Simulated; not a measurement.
The system is TiRu.

```
CELL_PARAMETERS angstrom
3.06700 0.00000 0.00000
0.00000 3.06700 0.00000
0.00000 0.00000 3.06700
ATOMIC_POSITIONS crystal
Ru 0.00000 0.00000 0.00000
Ti 0.50000 0.50000 0.50000
```

| Item | Value |
| --- | --- |
| Program | unnamed code |
| Task | relaxation of cell and atoms |
| Functional | HF |
| Potentials or basis | built-in PAW |
| Cutoff | 420 eV (not typed: the program's choice for these potentials) |
| k mesh | 5 × 5 × 5 |
| Occupations | fermi-dirac, width 0.05 eV |
| Spin | no spin polarisation |

At the start: volume 14.42 Å³/atom.

**Question.** How do energy, volume and symmetry change on relaxing?

**Answer.** It ends after 4 steps and the volume is 15.01 Å³/atom (+4.1 %); space group Pm-3m (No. 221, to 0.05 Å).

The path:
| step | energy change (eV) | largest force (eV/Å) | volume (Å³) |
| --- | --- | --- | --- |
| 1 | 0.0000 | 0.0000 | 28.85 |
| 2 | -0.0358 | 0.0000 | 30.12 |
| 3 | -0.0362 | 0.0000 | 30.03 |
| 4 | -0.0380 | 0.0000 | 30.03 |

Final structure:
```xyz
2
Lattice="3.1081 0.0000 0.0000 0.0000 3.1081 0.0000 0.0000 0.0000 3.1081" Properties=species:S:1:pos:R:3 pbc="T T T"
Ru    0.0000    0.0000    0.0000
Ti    1.5541    1.5541    1.5541
```

Caveat: the plane-wave basis is chosen anew once the cell has moved, so the energies of steps on either side of that aren't comparable; the PAW data sets come from PBE, with cores solved anew for the run's functional, which leaves a small shift of forces and pressure.

Run time: the HF cell relaxation behind this (2 atoms in its input) took 50 s on one NVIDIA H100 GPU, with 2 threads of AMD EPYC 7R13 (Zen 3). The host was shared with other jobs. The program was a development build.
